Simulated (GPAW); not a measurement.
Wanted: an ASE script for a GPAW 26.7.0 run.

| Quantity | Value |
| --- | --- |
| Task | relaxation of cell and atoms |
| Functional | PBEsol |
| Potentials or basis | PAW data sets generated in the run's folder for this functional |
| Cutoff | 800 eV |
| Basis | pw |
| k mesh | 8 × 8 × 8 |
| Occupations | fermi-dirac, width 0.05 eV |
| Spin | no spin polarisation |
| Maxiter | 150 |
| Optimizer | BFGS |
| Fmax | 0.02 eV/Å |
| Max steps | 60 |
| Convergence | density=1e-05 forces=0.0001 |

Crystal: MgS.

```xyz
2
Lattice="0.0000 2.8331 2.8331 2.8331 0.0000 2.8331 2.8331 2.8331 0.0000" Properties=species:S:1:pos:R:3 pbc="T T T"
S     1.4166    1.4166    1.4166
Mg    0.0000    0.0000    0.0000
```

The cell comes from a database or a generator and needn't be the stable form of this composition.

These files were run (other wordings do the same):

run.py

```python
from ase import Atoms
from ase.filters import FrechetCellFilter
from ase.io import write
from ase.optimize import BFGS
from gpaw import GPAW, PW, setup_paths

setup_paths.insert(0, '.')

atoms = Atoms(['S', 'Mg'],
              cell=[[0.0, 2.8331200468, 2.8331200468],
                    [2.8331200468, 0.0, 2.8331200468],
                    [2.8331200468, 2.8331200468, 0.0]],
              scaled_positions=[[0.25, 0.25, 0.25],
                                [0.0, 0.0, 0.0]],
              pbc=True)

calc = GPAW(mode=PW(800),
            xc='PBEsol',
            kpts={'size': (8, 8, 8), 'gamma': True},
            occupations={'name': 'fermi-dirac', 'width': 0.05},
            nbands=16,
            convergence={'density': 1e-05, 'forces': 0.0001},
            maxiter=150,
            txt='gpaw.txt')
atoms.calc = calc
opt = BFGS(FrechetCellFilter(atoms), trajectory='relax.traj', logfile='-')
done = opt.run(fmax=0.02, steps=60)
calc.write('gs.gpw')
write('result.traj', atoms)
print('Converged:', done)
print('Cell:', atoms.cell.cellpar().round(4))
print('Volume:', round(atoms.get_volume(), 4))
print(atoms.get_scaled_positions().round(5))
```

Potentials or basis: PAW data sets generated in the run's folder for this functional, pw.

The run is started by

```sh
$ gpaw-setup -f PBEsol Mg S
$ OMP_NUM_THREADS=1 python run.py
```

It gave:

The relaxed volume is 22.59 Å³/atom. The relaxed cell is a = 3.998 Å, b = 3.998 Å, c = 3.998 Å, α = 60.00°, β = 60.00°, γ = 60.00°. The space group after relaxing (to 0.05 Å) is F-43m (No. 216). The energy gained by relaxing is 0.1 meV/atom. The ionic steps are 3. The pressure after relaxing is 0.0 GPa and the band gap on the k mesh is 3.31 eV, direct.

Caveat: the real-space grid changes only in steps as the cell moves.

Run time: 56 s on 1 thread of Arm Neoverse V1, with other jobs on the host, peak memory 0.21 GiB.
